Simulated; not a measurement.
Density of states of TlF (Fm-3m, a = 5.565 Å, b = 5.565 Å, c = 5.565 Å, α = 90.00°, β = 90.00°, γ = 90.00°), in states per eV and primitive cell, averaged over bins of 0.4 eV. All numbers below come from an electronic-structure code, DFT r2SCAN, scalar-relativistic, plane waves, PAW.

Settings: cutoff 500 eV, Γ-centred mesh 10×10×10 on the computed 2-atom cell, Gaussian smearing of 0.02 eV; no spin polarisation.

The cell is relaxed at this level. The states (both spins) are summed by tetrahedra on a 15×15×15 mesh at the self-consistent density. Energies are bin centres; the table starts no lower than −8 eV and ends at 6 eV, or lower where the solved bands end.

The gap is 2.38 eV at this level, with the zero inside it.

| E − E_F (eV) | total | F 2p | Tl 6p | Tl 6s | F 2s |
| --- | --- | --- | --- | --- | --- |
| -6.15 | 2.46 | 0.84 | 0.24 | 1.31 | 0.04 |
| -5.75 | 1.40 | 0.62 | 0.16 | 0.61 | 0.01 |
| -5.35 | 0.83 | 0.42 | 0.09 | 0.31 | 0.00 |
| -4.95 | 0.31 | 0.19 | 0.05 | 0.07 | 0.00 |
| -4.55 | 1.09 | 0.88 | 0.15 | 0.05 | 0.00 |
| -4.15 | 4.29 | 3.86 | 0.34 | 0.04 | 0.00 |
| -3.75 | 4.67 | 4.45 | 0.12 | 0.01 | 0.00 |
| -3.35 | 0.19 | 0.13 | 0.01 | 0.05 | 0.00 |
| -2.95 | 0.46 | 0.26 | 0.03 | 0.16 | 0.00 |
| -2.55 | 1.01 | 0.56 | 0.05 | 0.38 | 0.01 |
| -2.15 | 1.41 | 0.73 | 0.06 | 0.60 | 0.01 |
| -1.75 | 1.52 | 0.79 | 0.04 | 0.68 | 0.01 |
| -1.35 | 0.36 | 0.19 | 0.01 | 0.16 | 0.00 |
| -0.95 | 0.00 | 0.00 | 0.00 | 0.00 | 0.00 |
| -0.55 | 0.00 | 0.00 | 0.00 | 0.00 | 0.00 |
| -0.15 | 0.00 | 0.00 | 0.00 | 0.00 | 0.00 |
| 0.25 | 0.00 | 0.00 | 0.00 | 0.00 | 0.00 |
| 0.65 | 0.00 | 0.00 | 0.00 | 0.00 | 0.00 |
| 1.05 | 0.00 | 0.00 | 0.00 | 0.00 | 0.00 |
| 1.45 | 0.12 | 0.00 | 0.10 | 0.00 | 0.01 |
| 1.85 | 0.26 | 0.01 | 0.22 | 0.01 | 0.02 |
| 2.25 | 0.43 | 0.02 | 0.35 | 0.02 | 0.02 |
| 2.65 | 0.74 | 0.05 | 0.58 | 0.05 | 0.03 |
| 3.05 | 1.50 | 0.17 | 1.15 | 0.10 | 0.04 |
| 3.45 | 0.89 | 0.10 | 0.67 | 0.08 | 0.02 |
| 3.85 | 0.44 | 0.03 | 0.33 | 0.05 | 0.01 |
| 4.25 | 0.76 | 0.07 | 0.61 | 0.05 | 0.01 |
| 4.65 | 0.82 | 0.07 | 0.67 | 0.04 | 0.01 |
| 5.05 | 0.82 | 0.06 | 0.68 | 0.03 | 0.00 |
| 5.45 | 0.90 | 0.05 | 0.78 | 0.03 | 0.01 |

The columns after the total are the main Löwdin projections on the occupied valence shells of the potentials; 1 other is left out. The rest of the total lies in those, in shells that are empty in the free atom, which aren't projected, and between the atoms.

Spin-orbit coupling is left out, which matters for the bands of heavy elements.

Timing: 3 timed runs behind this (inputs of 2 atoms) took 17 to 41 s of wall time each, on one thread (processor not recorded). Among them: r2SCAN single point, 31 s. The program was a development build.
